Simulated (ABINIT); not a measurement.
The system is InAs.

```xyz
4
Lattice="4.3114 0.0000 0.0000 -2.1557 3.7338 0.0000 0.0000 0.0000 7.0888" Properties=species:S:1:pos:R:3 pbc="T T T"
In    0.0000    2.4892    0.0042
In    2.1557    1.2446    3.5486
As    0.0000    2.4892    2.6577
As    2.1557    1.2446    6.2021
```

Measurements of this composition are mostly on another form, of space group No. 216.

```yaml
Program: ABINIT 10.8.3 (patched build)
Task: relaxation of cell and atoms
Functional: LDA
Potentials_or_basis: PseudoDojo NC SR LDA v0.4.1 standard
Cutoff: 1088 eV
k_mesh: 5 × 5 × 3
Occupations: fermi-dirac, width 0.05 eV
Spin: no spin polarisation
```

At the start: pressure -2.2 GPa; volume 28.53 Å³/atom.

Q: How do energy, volume and symmetry change on relaxing?

A: Over 10 steps the energy falls by 8.4 meV/atom and the volume is 27.38 Å³/atom (-4.0 %); space group P6_3mc (No. 186, to 0.05 Å).

Step by step:
```csv
step,energy change (eV),largest force (eV/Å),pressure (GPa),volume (Å³)
1,0.0000,0.0133,-2.24,114.11
2,-0.0101,0.0116,-1.90,113.34
3,-0.0333,0.0009,0.18,109.18
4,-0.0335,0.0006,0.00,109.52
5,-0.0335,0.0007,0.00,109.52
6,-0.0335,0.0011,0.00,109.51
7,-0.0335,0.0015,0.01,109.50
8,-0.0335,0.0016,0.00,109.51
9,-0.0335,0.0012,0.00,109.51
10,-0.0335,0.0007,0.00,109.52
```

Final structure:
```xyz
4
Lattice="4.2539 0.0000 0.0000 -2.1269 3.6839 0.0000 0.0000 0.0000 6.9884" Properties=species:S:1:pos:R:3 pbc="T T T"
In    0.0000    2.4560    0.0052
In    2.1269    1.2280    3.4994
As    0.0000    2.4560    2.6190
As    2.1269    1.2280    6.1132
```

Timing: the LDA cell relaxation behind this (4 atoms in its input) took 23 min (wall time) on one thread of Arm Neoverse V2. Command: `abinit run.abi > log 2>&1`. The host was shared with other jobs, which can slow a run.
